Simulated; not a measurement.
Runs of the program on SnO2. Symmetry: I4_1/amd, No. 141, tetragonal system. The conventional cell has a = 4.000 Å, b = 4.000 Å, c = 10.247 Å, α = 90.00°, β = 90.00°, γ = 90.00°. Sn (site symmetry -4m2) is surrounded by 6 O at 2.06 to 2.09 Å. O (site symmetry 2mm) has 3 Sn at 2.06 to 2.09 Å as nearest neighbours. Measurements of this composition are mostly on another form, of space group No. 136.

```tsv
task	level	cutoff (eV)	basis error allowed	gap on the mesh (eV)	pressure (GPa)	largest force (eV/Å)
band structure	LDA	379	0.002 eV/atom	(a)	-3.8	(b)
single point	PBEsol	410	0.001 eV/atom	1.56	0.6	0.08
band structure	PBEsol	379	0.002 eV/atom	1.56	0.6	0.08
band structure	r2SCAN	380	0.002 eV/atom	2.28	-0.9	0.05
```

Alike in all rows: potentials or basis all-electron LAPW, scalar-relativistic; no spin polarisation; cell as given; k mesh 9 × 9 × 9; smearing fermi-dirac 0.05 eV.

Task: Estimate the missing entries.

Result: (a) 1.49; (b) 0.19.

Caveats: spin-orbit coupling is left out, which moves the levels of the heavy elements; an odd mesh through Γ misses points on the zone boundary, where band edges often lie (some runs).

A k mesh can miss the band edges, and the runs leave out spin-orbit coupling on Sn.

Not every run made on this cell is shown here.

Wall-clock times with 6 atoms in the input: LDA band structure, 30 s; PBEsol band structure, 30 s; r2SCAN band structure, 30 s; PBEsol single point, 50 s. They ran on 4 threads of Intel Xeon Platinum 8259CL (Skylake/Cascade Lake) or Intel Xeon Platinum 8488C (Sapphire Rapids). This isn't a like-for-like benchmark. The hosts were shared, and the program was a development build.
